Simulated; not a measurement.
GeH₄ on several surfaces: where does it stick?

Plane-wave DFT, PBE+D3(BJ), scalar-relativistic PAW potentials, cutoff 420 eV, no spin-orbit coupling; no spin polarisation. One GeH₄ on the relaxed slab of each surface, relaxed from 2 to 3 starts; the lowest end is kept. E_ads counts from the clean slab and the free molecule, negative is bound, no zero-point or thermal terms.

```tsv
surface	area per molecule (Å²)	slab thickness (Å)
W (Im-3m)(110), top plane W	28	4.5
BN (P6_3/mmc)(001), top plane BN	49	3.3
WC (P-6m2)(100), top plane W	33	5.9
```

**Question.** Order the surfaces by binding, and say what becomes of the molecule.

**Answer.**
| surface | E_ads (eV) | ends as | lowest atom over the slab (Å) |
| --- | --- | --- | --- |
| WC (P-6m2)(100), top plane W | -6.00 | GeH₂ + H + H | 1.25 |
| W (Im-3m)(110), top plane W | -4.45 | GeH + H + H + H | 1.04 |
| BN (P6_3/mmc)(001), top plane BN | -0.23 | one piece | 2.90 |

**Question.** What does that mean for selective growth or etching at 500 K?

**Answer.** Where it stays in one piece the residence time is τ = 10⁻¹³ s × exp(−E_ads/k_BT): BN (P6_3/mmc)(001), top plane BN 10^-11 s. Where it came apart without a barrier in the relaxation, the energy is that of a reaction, and the way back is recombination. The spread of 5.77 eV between the strongest and the weakest surface is 134 k_BT, which favours WC (P-6m2)(100), top plane W. Selectivity in a process also hangs on barriers, coverage, defects and the groups that really cover the surface; few starts were tried, so lower ends can exist.

Spin-orbit coupling, left out, matters for the members with heavy elements. Slabs are thin, meshes coarse (errors of a tenth or two of an eV), and their faces ideal or simply closed, not reconstructed as in a reactor.

Cost: about 450 core-minutes for the runs cited, on AMD EPYC 9R45 (Zen 5), Arm Neoverse V2, Intel Xeon Processor @ 2.50GHz (Skylake/Cascade Lake) (shared hosts).